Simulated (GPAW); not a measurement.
Pt:

```xyz
1
Lattice="0.0000 1.9609 1.9609 1.9609 0.0000 1.9609 1.9609 1.9609 0.0000" Properties=species:S:1:pos:R:3 pbc="T T T"
Pt    0.0000    0.0000    0.0000
```

```yaml
Program: GPAW 26.7.0
Task: relaxation of cell and atoms
Functional: BLYP
Dispersion: D4
Potentials_or_basis: PAW data sets generated in the run's folder for this functional
Cutoff: 600 eV
Basis: pw
k_mesh: 12 × 12 × 12
Occupations: fermi-dirac, width 0.05 eV
Spin: no spin polarisation
```

At the start: pressure 8.6 GPa; volume 15.08 Å³/atom.

Task: How do energy, volume and symmetry change on relaxing?

Result: Over 3 steps the energy falls by 13.0 meV/atom and the volume is 15.58 Å³/atom (+3.3 %); space group Fm-3m (No. 225, to 0.05 Å).

Step by step:
| step | energy change (eV) | largest force (eV/Å) | pressure (GPa) | volume (Å³) |
| --- | --- | --- | --- | --- |
| 1 | 0.0000 | 0.0000 | 8.62 | 15.08 |
| 2 | -0.0129 | 0.0000 | -0.50 | 15.61 |
| 3 | -0.0130 | 0.0000 | -0.03 | 15.58 |

Final structure:
```
CELL_PARAMETERS angstrom
0.00000 1.98246 1.98246
1.98246 0.00000 1.98246
1.98246 1.98246 0.00000
ATOMIC_POSITIONS crystal
Pt 0.00000 0.00000 0.00000
```

Caveat: the real-space grid changes only in steps as the cell moves; pairwise dispersion overbinds metals, which lowers pressure and volume.

Timing: the BLYP+D4 cell relaxation behind this took 32 s of wall time on one thread of Arm Neoverse V1. The host was shared with other jobs, which can slow a run.
